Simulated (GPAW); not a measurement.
A run of GPAW 26.7.0 is set up as follows.

run.py

```python
import numpy as np
from ase import Atoms
from ase.dft.bandgap import bandgap
from ase.io import write
from gpaw import GPAW, PW, setup_paths
from gpaw.response.df import DielectricFunction

setup_paths.insert(0, '.')

atoms = Atoms(['As', 'Al'],
              cell=[[0.0, 2.8304, 2.8304],
                    [2.8304, 0.0, 2.8304],
                    [2.8304, 2.8304, 0.0]],
              scaled_positions=[[0.75, 0.75, 0.75],
                                [0.0, 0.0, 0.0]],
              pbc=True)

calc = GPAW(mode=PW(500),
            xc='PBE',
            kpts={'size': (7, 7, 7), 'gamma': True},
            occupations={'name': 'fermi-dirac', 'width': 0.001},
            nbands=11,
            convergence={'density': 1e-06},
            maxiter=150,
            txt='gpaw.txt')
atoms.calc = calc
energy = atoms.get_potential_energy()
calc.write('gs.gpw')
write('result.traj', atoms)
print(f'Energy: {energy:.6f} eV')
print('Fermi level:', round(calc.get_fermi_level(), 4), 'eV')
print(f'Gap: {bandgap(calc)[0]:.4f} eV, direct: {bandgap(calc, direct=True)[0]:.4f} eV')

dense = calc.fixed_density(kpts={'size': (13, 13, 13), 'gamma': True},
                           nbands=30, convergence={'bands': 24},
                           update_fermi_level=True, txt='dense.txt')
dense.write('dense.gpw', mode='all')

df = DielectricFunction('dense.gpw', frequencies=np.array([0.0]), hilbert=False, eta=0.001,
                        ecut=50, nbands=24, txt='df.txt')
for q_c in [[0.0769230769, 0.0769230769, 0.0769230769], [0.1538461538, 0.1538461538, 0.1538461538], [0.2307692308, 0.2307692308, 0.2307692308], [0.3076923077, 0.3076923077, 0.3076923077], [0.4615384615, 0.4615384615, 0.4615384615], [0.6923076923, 0.6923076923, 0.6923076923], [0.9230769231, 0.9230769231, 0.9230769231], [0.0769230769, 0.0769230769, 0.0], [0.1538461538, 0.1538461538, 0.0], [0.2307692308, 0.2307692308, 0.0], [0.3076923077, 0.3076923077, 0.0], [0.4615384615, 0.4615384615, 0.0], [0.6923076923, 0.6923076923, 0.0], [0.9230769231, 0.9230769231, 0.0]]:
    e0, e = df.get_dielectric_function(xc='ALDA', q_c=q_c, filename=None)
    q = np.linalg.norm(2 * np.pi * np.array(q_c) @ atoms.cell.reciprocal())
    print(q_c, f'|q| = {q:.4f} 1/A: eps {e0[0].real:.4f} without, {e[0].real:.4f} with local fields')
```

Potentials or basis: PAW data sets generated in the run's folder for this functional, pw.

Run with:

```console
$ gpaw-setup -f PBE Al As
$ OMP_NUM_THREADS=1 python run.py
```

**Question.** Predict the band gap on the k mesh.

**Answer.** 1.54 eV, indirect (least direct gap 2.06 eV).

Caveat: an odd mesh through Γ misses points on the zone boundary, where band edges often lie.

Run time: the GPAW run behind this (2 atoms in its input) took 3.3 min (wall time) on one thread of Intel Xeon Platinum 8488C (Sapphire Rapids). The host was shared with other jobs.
